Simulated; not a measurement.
Band structure of LaPt

```
La Pt
1.0
     1.99251   -5.58291    0.00000
     1.99251    5.58291    0.00000
     0.00000    0.00000    4.54631
La Pt
2 2
Direct
  0.86438 0.13562 0.75000
  0.13562 0.86438 0.25000
  0.59120 0.40880 0.75000
  0.40880 0.59120 0.25000
```

Atoms are numbered in the order listed.

Structure from Materials Project entry mp-1002104 (possibly hypothetical), not relaxed further.

Spin–orbit coupling is left out, though it moves levels of the heavy atoms by tenths of an eV or more.

Level of theory: DFT, PBE, all-electron LAPW, scalar-relativistic.

Sampling and basis: a Γ-centred 10×10×8 k mesh, Fermi–Dirac smearing of 0.08 eV, basis error target 0.5 meV/atom, no spin polarisation.

Points in fractions of the reciprocal vectors of this cell: Γ (0, 0, 0), Y (-0.5, 0.5, 0), C0 (-0.282, 0.718, 0), Σ0 (0.282, 0.282, 0), Z (0, 0, 0.5), A0 (0.282, 0.282, 0.5), E0 (-0.282, 0.718, 0.5), T (-0.5, 0.5, 0.5). The path joins them by straight lines in the order Γ–Y–C0–Σ0–Γ–Z–A0–E0–T; legs that retrace an earlier one aren't tabulated. Energies are in eV from the Fermi level.

Problem. Metal or insulator at this level of theory?

Solution. No gap opens: metallic or semimetallic.

Problem. Tabulate bands 68 to 74, counted from the lowest band of the run, along the path.

Solution. 
```json
{"k (1/Å)": "0.00", "point": "Γ", "band 68": "-2.49", "band 69": "-2.32", "band 70": "-2.05", "band 71": "1.19", "band 72": "1.25", "band 73": "1.56", "band 74": "1.67"}
{"k (1/Å)": "0.14", "point": "", "band 68": "-2.49", "band 69": "-2.28", "band 70": "-2.08", "band 71": "1.06", "band 72": "1.24", "band 73": "1.62", "band 74": "1.68"}
{"k (1/Å)": "0.28", "point": "", "band 68": "-2.48", "band 69": "-2.24", "band 70": "-2.17", "band 71": "0.72", "band 72": "1.19", "band 73": "1.44", "band 74": "1.79"}
{"k (1/Å)": "0.42", "point": "", "band 68": "-2.43", "band 69": "-2.28", "band 70": "-2.26", "band 71": "0.36", "band 72": "1.17", "band 73": "1.21", "band 74": "1.80"}
{"k (1/Å)": "0.56", "point": "Y", "band 68": "-2.43", "band 69": "-2.32", "band 70": "-2.31", "band 71": "0.21", "band 72": "1.11", "band 73": "1.19", "band 74": "1.70"}
{"k (1/Å)": "0.73", "point": "", "band 68": "-2.30", "band 69": "-2.28", "band 70": "-2.17", "band 71": "0.20", "band 72": "0.85", "band 73": "1.22", "band 74": "1.72"}
{"k (1/Å)": "0.91", "point": "", "band 68": "-2.26", "band 69": "-2.22", "band 70": "-1.85", "band 71": "0.16", "band 72": "0.27", "band 73": "1.10", "band 74": "1.47"}
{"k (1/Å)": "1.08", "point": "", "band 68": "-2.24", "band 69": "-2.21", "band 70": "-1.52", "band 71": "-0.30", "band 72": "0.02", "band 73": "0.43", "band 74": "0.63"}
{"k (1/Å)": "1.25", "point": "C0", "band 68": "-2.29", "band 69": "-2.25", "band 70": "-1.13", "band 71": "-1.04", "band 72": "-0.56", "band 73": "-0.47", "band 74": "0.68"}
{"k (1/Å)": "1.40", "point": "", "band 68": "-2.34", "band 69": "-2.28", "band 70": "-1.57", "band 71": "-0.78", "band 72": "-0.57", "band 73": "-0.50", "band 74": "0.58"}
{"k (1/Å)": "1.55", "point": "", "band 68": "-2.35", "band 69": "-2.35", "band 70": "-1.80", "band 71": "-0.76", "band 72": "-0.44", "band 73": "-0.35", "band 74": "0.37"}
{"k (1/Å)": "1.70", "point": "", "band 68": "-2.34", "band 69": "-2.28", "band 70": "-1.57", "band 71": "-0.78", "band 72": "-0.57", "band 73": "-0.50", "band 74": "0.58"}
{"k (1/Å)": "1.85", "point": "Σ0", "band 68": "-2.29", "band 69": "-2.25", "band 70": "-1.13", "band 71": "-1.04", "band 72": "-0.56", "band 73": "-0.47", "band 74": "0.68"}
{"k (1/Å)": "2.07", "point": "", "band 68": "-2.42", "band 69": "-2.39", "band 70": "-1.72", "band 71": "-1.52", "band 72": "-0.31", "band 73": "-0.16", "band 74": "1.37"}
{"k (1/Å)": "2.29", "point": "", "band 68": "-2.44", "band 69": "-2.22", "band 70": "-1.94", "band 71": "-0.98", "band 72": "0.52", "band 73": "0.80", "band 74": "1.61"}
{"k (1/Å)": "2.51", "point": "", "band 68": "-2.55", "band 69": "-2.23", "band 70": "-2.09", "band 71": "0.20", "band 72": "1.01", "band 73": "1.51", "band 74": "1.64"}
{"k (1/Å)": "2.74", "point": "Γ", "band 68": "-2.49", "band 69": "-2.32", "band 70": "-2.05", "band 71": "1.19", "band 72": "1.25", "band 73": "1.56", "band 74": "1.67"}
{"k (1/Å)": "2.91", "point": "", "band 68": "-2.53", "band 69": "-2.23", "band 70": "-2.21", "band 71": "0.94", "band 72": "1.26", "band 73": "1.50", "band 74": "1.57"}
{"k (1/Å)": "3.08", "point": "", "band 68": "-2.62", "band 69": "-2.56", "band 70": "-1.93", "band 71": "0.22", "band 72": "1.09", "band 73": "1.31", "band 74": "1.34"}
{"k (1/Å)": "3.26", "point": "", "band 68": "-2.52", "band 69": "-2.52", "band 70": "-1.63", "band 71": "-0.44", "band 72": "0.74", "band 73": "0.77", "band 74": "1.30"}
{"k (1/Å)": "3.43", "point": "Z", "band 68": "-2.61", "band 69": "-2.13", "band 70": "-2.13", "band 71": "0.01", "band 72": "0.01", "band 73": "0.91", "band 74": "0.91"}
{"k (1/Å)": "3.65", "point": "", "band 68": "-2.64", "band 69": "-2.18", "band 70": "-2.18", "band 71": "0.22", "band 72": "0.22", "band 73": "0.86", "band 74": "0.86"}
{"k (1/Å)": "3.87", "point": "", "band 68": "-2.72", "band 69": "-2.28", "band 70": "-2.28", "band 71": "0.49", "band 72": "0.49", "band 73": "1.02", "band 74": "1.02"}
{"k (1/Å)": "4.09", "point": "", "band 68": "-2.49", "band 69": "-2.27", "band 70": "-2.27", "band 71": "0.32", "band 72": "0.32", "band 73": "1.41", "band 74": "1.41"}
{"k (1/Å)": "4.32", "point": "A0", "band 68": "-2.45", "band 69": "-2.22", "band 70": "-2.22", "band 71": "0.17", "band 72": "0.17", "band 73": "1.40", "band 74": "1.40"}
{"k (1/Å)": "4.47", "point": "", "band 68": "-2.41", "band 69": "-2.18", "band 70": "-2.18", "band 71": "0.41", "band 72": "0.41", "band 73": "1.31", "band 74": "1.31"}
{"k (1/Å)": "4.62", "point": "", "band 68": "-2.40", "band 69": "-2.14", "band 70": "-2.14", "band 71": "0.75", "band 72": "0.75", "band 73": "1.06", "band 74": "1.06"}
{"k (1/Å)": "4.76", "point": "", "band 68": "-2.41", "band 69": "-2.18", "band 70": "-2.18", "band 71": "0.41", "band 72": "0.41", "band 73": "1.31", "band 74": "1.31"}
{"k (1/Å)": "4.91", "point": "E0", "band 68": "-2.45", "band 69": "-2.22", "band 70": "-2.22", "band 71": "0.17", "band 72": "0.17", "band 73": "1.40", "band 74": "1.40"}
{"k (1/Å)": "5.09", "point": "", "band 68": "-2.67", "band 69": "-2.14", "band 70": "-2.14", "band 71": "-0.24", "band 72": "-0.24", "band 73": "1.49", "band 74": "1.49"}
{"k (1/Å)": "5.26", "point": "", "band 68": "-2.61", "band 69": "-2.09", "band 70": "-2.09", "band 71": "-0.83", "band 72": "-0.83", "band 73": "1.59", "band 74": "1.59"}
{"k (1/Å)": "5.43", "point": "", "band 68": "-2.59", "band 69": "-2.29", "band 70": "-2.29", "band 71": "-0.99", "band 72": "-0.99", "band 73": "1.53", "band 74": "1.53"}
{"k (1/Å)": "5.60", "point": "T", "band 68": "-2.58", "band 69": "-2.51", "band 70": "-2.51", "band 71": "-0.90", "band 72": "-0.90", "band 73": "1.47", "band 74": "1.47"}
```

The run behind this (4 atoms in its input) needed 6.6 min of wall time on one thread (processor not recorded). The program was a development build.
